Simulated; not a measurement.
SCF convergence of Al2Ru against the mixing preconditioner

The calculation used an electronic-structure code, DFT PBE, scalar-relativistic, plane waves, PAW.

```
CELL_PARAMETERS angstrom
0.00000 3.98984 4.39153
2.35247 0.00000 4.39153
2.35247 3.98984 0.00000
ATOMIC_POSITIONS crystal
Al 0.07906 0.42094 0.07906
Al 0.42094 0.07906 0.42094
Al 0.17094 0.82906 0.17094
Al 0.82906 0.17094 0.82906
Ru 0.75000 0.75000 0.75000
Ru 0.50000 0.50000 0.50000
```

```
plane-wave cutoff : 420 eV
Γ-centred k-mesh  : 10×10×10
occupation rule   : Gaussian smearing, 0.01 eV
spin treatment    : unpolarised
```

Each run starts from superposed atomic densities and uses the program's default quasi-Newton mixer with a history of 8, at most 120 iterations and the default threshold on the density residual; only the mixing preconditioner differs.

| mixing preconditioner | iterations | converged | density residual (eV) at iterations 1, 3, 5 |
| --- | --- | --- | --- |
| none | 8 | yes | 8.1 0.87 0.0004 |
| kerker | 8 | yes | 8.1 0.26 0.00025 |
| ldos | 8 | yes | 8.1 0.82 0.0012 |
| local-kerker | 8 | yes | 8.1 0.18 0.00014 |

Cost: 4 runs of about 1.9 core-minutes in all, on Intel Xeon Platinum 8259CL (Skylake/Cascade Lake) (shared hosts).